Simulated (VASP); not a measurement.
A run of VASP 6.6.1 is set up as follows.

Contents of INCAR:

```
SYSTEM = YN
PREC     = Accurate       ! precision mode
ENCUT    = 520            ! plane-wave cutoff, eV
EDIFF    = 1E-7           ! SCF threshold, eV
ISMEAR   = 0              ! smearing method
SIGMA    = 0.1            ! smearing width, eV
LREAL    = .False.        ! projectors in reciprocal space
LASPH    = .True.         ! aspherical terms in the spheres
NELM     = 80             ! most SCF steps
ALGO     = Normal         ! electronic algorithm
ISIF     = 2              ! what is computed and relaxed
LWAVE    = .False.        ! write WAVECAR
LCHARG   = .True.         ! write CHGCAR
GGA      = PE             ! functional
LELF     = .True.         ! ELF
LVHAR    = .True.       
NBANDS   = 15             ! bands
```

Contents of KPOINTS:

```
Automatic mesh
0
Gamma
  6 6 6
  0 0 0
```

The input POSCAR:

```
YN
1.0
    0.0000000000      2.6479930000      2.6479930000
    2.6479930000      0.0000000000      2.6479930000
    2.6479930000      2.6479930000      0.0000000000
Y N
1 1
Direct
    0.0000000000      0.0000000000      0.0000000000
    0.7500000000      0.7500000000      0.7500000000
```

Potentials or basis: VASP PAW PBE potentials, release 64 (Y_sv, N).

Launch:

```console
$ cat potpaw_PBE.64/Y_sv/POTCAR potpaw_PBE.64/N/POTCAR > POTCAR
$ mpirun -np 1 vasp_std > vasp.out
```

**Question.** Predict the pressure.

**Answer.** -1.2 GPa.

**Question.** What does it give for the band gap on the k mesh?

**Answer.** 2.03 eV, indirect (least direct gap 2.23 eV).

A k mesh can miss the band edges. A hybrid or GW would open this gap; PBE tends to underestimate it.

The PBE single point behind this (2 atoms in its input) took 7.5 s of wall time on one MPI rank of Intel Xeon 6975P-C (Granite Rapids). The host was shared, so the time is rough.
